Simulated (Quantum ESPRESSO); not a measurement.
LaBi:

```
Bi La
1.0
     0.00000    3.28250    3.28250
     3.28250    0.00000    3.28250
     3.28250    3.28250    0.00000
Bi La
1 1
Direct
  0.50000 0.50000 0.50000
  0.00000 0.00000 0.00000
```

- Program: Quantum ESPRESSO 7.5
- Task: single point
- Functional: PBEsol
- Potentials or basis: PseudoDojo 0.4.1 SR PBEsol standard
- Cutoff: 1497 eV
- Density cutoff: 5987 eV
- k mesh: 7 × 7 × 7
- Occupations: fermi-dirac, width 0.05 eV
- Spin: no spin polarisation

On this cell: pressure -0.2 GPa; largest force zero by symmetry; band gap on the k mesh none (metal or under the smearing width).

The same run follows on a disturbed copy (atoms moved at random, drawn with an rms of 0.05 Å):

```
CELL_PARAMETERS angstrom
0.00000 3.28250 3.28250
3.28250 0.00000 3.28250
3.28250 3.28250 0.00000
ATOMIC_POSITIONS crystal
Bi 0.49889 0.50429 0.47863
La 0.00438 0.00428 0.99654
```

Problem. What does the disturbed cell give?

Solution. The energy (extrapolated to zero smearing) moves by +8.6 meV/atom; pressure -0.1 GPa; largest force 0.349 eV/Å; band gap on the k mesh none (metal or under the smearing width).

Forces on the atoms (eV/Å):
```
Bi   0.208  0.273  0.063
La  -0.208 -0.273 -0.063
```

Stress tensor (GPa, compression positive):
```
-0.07 -0.11 -0.02
-0.11  0.07 -0.03
-0.02 -0.03 -0.24
```

Caveats: spin-orbit coupling is left out, which moves the levels of the heavy elements.

Run times: of two timed runs behind this (PBEsol single point; inputs of 2 atoms), the shorter needed 20 s of wall time and the longer 2.3 min, on 2 MPI ranks of AMD EPYC 9R45 (Zen 5). Launch command of the longer: `OMP_NUM_THREADS=1 mpirun -n 2 pw.x -nk 2 -in pw.in > pw.out`. The hosts were shared with other jobs.
